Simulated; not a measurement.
Space group Fm-3m (No. 225). a = 3.679 Å, b = 3.679 Å, c = 3.679 Å, α = 90.00°, β = 90.00°, γ = 90.00°
```json
{"atom": "Ni", "site": "4a", "symmetry": "m-3m", "x": "0.0000", "y": "0.0000", "z": "0.0000"}
{"atom": "H", "site": "4b", "symmetry": "m-3m", "x": "0.5000", "y": "0.0000", "z": "0.0000"}
```

Equation of state of this NiH structure (not necessarily the ground state), with shape and atoms relaxed at each volume where symmetry leaves them free. It has no gap at any of these volumes. These are results of DFT r2SCAN, scalar-relativistic, plane waves, PAW, not measurements.

Plane waves to 500 eV, a k mesh through Γ of 20×20×20 on the computed 2-atom cell and Gaussian smearing (0.10 eV); no spin polarisation.

```tsv
V (Å³/atom)	E − E(largest V) (meV/atom)	P (GPa)
5.852	3.24	15.50
6.039	-9.76	7.11
6.226	-13.74	0.01
6.413	-10.10	-6.00
6.599	0.00	-11.08
```

Problem. Fit a third-order Birch–Murnaghan equation to E(V).

Solution. V0 = 6.22 Å³/atom, B0 = 218 GPa, B0' = 4.6.

Cost: 5 runs of about 0.99 core-minutes in all, on Arm Neoverse V1 (shared hosts).